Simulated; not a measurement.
The system is MgSe.

```xyz
2
Lattice="0.0000 2.9689 2.9689 2.9689 0.0000 2.9689 2.9689 2.9689 0.0000" Properties=species:S:1:pos:R:3 pbc="T T T"
Se    4.4534    4.4534    4.4534
Mg    0.0000    0.0000    0.0000
```

The cell comes from a database or a generator and needn't be the stable form of this composition.

Program: an electronic-structure code. Alike in all runs: potentials or basis all-electron LAPW, scalar-relativistic; no spin polarisation; cell as given; k mesh 8 × 8 × 8; basis error allowed 0.001 eV/atom.

Q: Order these runs on this cell by their band gap on the k mesh, lowest first.
A. level r2SCAN+D3(BJ); cutoff (eV) 226; smearing tetrahedron
B. level RPBE; cutoff (eV) 225; smearing gaussian 0.1 eV
C. level PBE; cutoff (eV) 226; smearing gaussian 0.02 eV

A: C (2.66 eV), B (2.87 eV), A (3.36 eV).

Caveats: the program warned that the printed levels may be off, so bands, gaps and densities of states are rough (some runs); with tetrahedron occupations forces and stress needn't match the slope of the energy (some runs); the dispersion damping was fitted for another functional or another form of the correction (some runs).

Time and hardware: 3 timed runs behind this (inputs of 2 atoms) needed 8.2 to 9.9 s of wall time each, on one thread of Intel Xeon at 2.7 GHz. For example: PBE single point, 8.2 s; RPBE single point, 9 s. Each time covers all that its run computed. The hosts were shared with other jobs. The program was a development build.
